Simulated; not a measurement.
The cell is an 8-atom cell of Mg3ZnO4 (Pm-3m) from a materials database; cell and atoms were relaxed with r2SCAN. The symmetry is Pm-3m (No. 221, cubic); a = 4.223 Å in the conventional setting, 9.41 Å³ an atom. Mg is surrounded by 6 O at 2.11 Å; Zn is surrounded by 6 O at 2.11 Å; O is surrounded by 4 Mg at 2.11 Å and 2 Zn at 2.11 Å; O is surrounded by 6 Mg at 2.11 Å.

```cif
data_structure
_symmetry_space_group_name_H-M 'Pm-3m'
_symmetry_Int_Tables_number 221
_cell_length_a 4.2226
_cell_length_b 4.2226
_cell_length_c 4.2226
_cell_angle_alpha 90.000
_cell_angle_beta 90.000
_cell_angle_gamma 90.000
_cell_volume 75.29
loop_
_atom_site_label
_atom_site_type_symbol
_atom_site_symmetry_multiplicity
_atom_site_Wyckoff_symbol
_atom_site_fract_x
_atom_site_fract_y
_atom_site_fract_z
_atom_site_occupancy
Mg1 Mg 3 c 0.00000 0.50000 0.50000 1
Zn1 Zn 1 a 0.00000 0.00000 0.00000 1
O1 O 3 d 0.50000 0.00000 0.00000 1
O2 O 1 b 0.50000 0.50000 0.50000 1
```

3 runs of a plane-wave code on this cell differ in the functional (and in the settings that go with it). Levels are in eV from each run's valence top; v1 is the last filled band, c1 the first empty one.

Run A, mean stress 0.0 GPa (compression positive):
```tsv
point	v2	v1	c1	c2
Γ	-1.24	-1.24	3.05	7.01
X	-1.75	-1.75	6.34	7.69
M	-1.85	0.00	8.21	8.69
```

Run B, mean stress -0.1 GPa (compression positive):
```tsv
point	v2	v1	c1	c2
Γ	-1.09	-1.09	4.21	8.16
X	-1.70	-1.70	7.66	8.81
M	-1.75	0.00	9.60	9.86
```

Run C, mean stress +6.2 GPa (compression positive):
```tsv
point	v2	v1	c1	c2
Γ	-1.17	-1.17	2.34	6.11
X	-1.67	-1.67	5.64	6.84
M	-1.76	0.00	7.41	7.85
```

Question: Match the runs to PBE, r2SCAN, HSE06.

Answer: A is r2SCAN, B is HSE06, C is PBE. In order of the gap: PBE 2.34, r2SCAN 3.05, HSE06 4.21 eV.

Calculated for a static, non-magnetic cell.

The stress of a hybrid is loosely converged in these runs.

The meshes of the hybrids are coarse, so their gaps aren't converged to the digits shown.

Wall-clock times with 8 atoms in the input: PBE band structure, 2.2 s; r2SCAN single point, 3 s; PBE relaxation, 3.8 s; r2SCAN relaxation, 9.4 s; HSE06 single point, 34 s. They ran on 4 threads of Arm Neoverse V1. Launch command: `dft run input.yaml --threads 4 --pin off --max-ram 5529MiB --backend cpu --events-out ev --progress --plain --runs-dir out`. This isn't a like-for-like benchmark. The hosts were shared, and the program was a development build.
